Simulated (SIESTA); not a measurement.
**ZnCdTe under changes of volume**

One of the cells (27.455 Å³/atom); the others are scaled copies at fixed shape and fractional positions:

```
Te Cd Zn
1.0
     3.63431   -3.68135    0.00000
     3.63431    3.68135    0.00000
    -3.13537    0.00000    6.15623
Te Cd Zn
2 2 2
Direct
  0.95678 0.71488 0.77839
  0.71488 0.95678 0.27839
  0.43852 0.28241 0.57928
  0.28241 0.43852 0.07928
  0.04803 0.58281 0.39233
  0.58281 0.04803 0.89233
```

The cell comes from a database or a generator and needn't be the stable form of this composition.

| Property | Result |
| --- | --- |
| Program | SIESTA 5.4.2 |
| Functional | PBE |
| Potentials or basis | PseudoDojo 0.4 standard (PBE files) |
| Basis | DZP (energy shift 0.003 Ry; two zetas on semicore shells) |
| Grid cutoff | 800 Ry |
| Energy shift | 0.003 Ry |
| k mesh | 6 × 6 × 5 |
| Occupations | fermi-dirac, width 0.05 eV |
| Spin | no spin polarisation |

```tsv
volume (Å³/atom)	energy over the lowest point (meV/atom)	pressure (GPa)	largest force (eV/Å)
25.302	7.98	2.3	0.222
25.840	2.24	1.2	0.194
26.378	0.00	0.2	0.159
27.455	4.28	-1.4	0.124
27.993	?	?	?
28.532	18.27	-2.7	0.145
```

Problem. What does the run at 27.993 Å³/atom give?

Solution. Energy over the lowest point 10.26 meV/atom; pressure -2.1 GPa; largest force 0.124 eV/Å.

Worked out: A Birch-Murnaghan fit of order 3 (a polynomial in V^(-2/3)) to the other rows has its minimum at 26.50 Å³/atom with B0 = V·E''(V) = 44 GPa and B' = 4.9 at fixed shape and positions, which overstates the stiffness. It gives 10.20 meV/atom at 27.993 Å³/atom, against the run's 10.26, and -dE/dV = -2.1 GPa, against -2.1.

Energies are extrapolated to zero smearing.

Caveats: short orbitals over semicore shells can move pressures by several GPa; the basis of atomic orbitals isn't converged, which shifts pressures, moduli and gaps.

Time and hardware: 6 timed runs behind this (PBE single point; inputs of 6 atoms) took 84 to 95 s of wall time each (median 87 s), on one thread of Arm Neoverse V2. Launch command of the longest: `siesta < ZnCdTe.fdf > ZnCdTe.out 2>&1`. The hosts were shared, so the times are rough.
